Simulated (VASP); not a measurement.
Input of a VASP 6.6.1 run:

INCAR

```
ALGO     = Normal         # electronic algorithm
EDIFF    = 1E-7           # SCF threshold, eV
EDIFFG   = -0.02          # ionic threshold
ENCUT    = 600            # plane-wave cutoff, eV
GGA      = PE             # functional
IBRION   = 2              # ionic algorithm
ISIF     = 3              # what is computed and relaxed
ISMEAR   = -1             # smearing method
IVDW     = 12             # dispersion correction
LASPH    = T              # aspherical terms in the spheres
LCHARG   = F              # write CHGCAR
LREAL    = F              # projectors in reciprocal space
LWAVE    = F              # write WAVECAR
NELM     = 80             # most SCF steps
NSW      = 40             # ionic steps
PREC     = Accurate       # precision mode
SIGMA    = 0.05           # smearing width, eV
```

Contents of KPOINTS:

```
k-points
0
Gamma
  7 7 4
```

POSCAR

```
Mg3Sb2
1.0
    4.5820000000      0.0000000000      0.0000000000
   -2.2910000000      3.9681284001      0.0000000000
    0.0000000000      0.0000000000      7.2440000000
Sb Mg
2 3
Direct
    0.6666666667      0.3333333333      0.7650000000
    0.3333333333      0.6666666667      0.2350000000
    0.0000000000      0.0000000000      0.0000000000
    0.6666666667      0.3333333333      0.3700000000
    0.3333333333      0.6666666667      0.6300000000
```

Potentials or basis: VASP PAW PBE potentials, release 64 (Sb, Mg).

Command:

```bash
$ cat potpaw_PBE.64/Sb/POTCAR potpaw_PBE.64/Mg/POTCAR > POTCAR
$ mpirun -np 1 vasp_std > vasp.out
```

Q: What does it give for the relaxed cell?

A: a = 4.523 Å, b = 4.523 Å, c = 7.135 Å, α = 90.00°, β = 90.00°, γ = 120.00°.

Q: What does it give for the relaxed volume?

A: 25.28 Å³/atom.

Step by step:
```tsv
step	energy change (eV)	largest force (eV/Å)	pressure (GPa)	volume (Å³)
1	0.0000	0.4947	-1.28	131.71
2	-0.0412	0.4030	-0.06	127.75
3	-0.0467	0.3550	0.63	125.79
4	-0.0626	0.1484	0.20	126.38
5	-0.0661	0.0501	-0.11	126.83
6	-0.0676	0.0212	-0.01	126.51
7	-0.0677	0.0119	0.02	126.41
```

Timing: the PBE+D3(BJ) cell relaxation behind this (5 atoms in its input) took 2.8 min of wall time on one MPI rank of AMD EPYC 9R45 (Zen 5). The host was shared, so the time is rough.
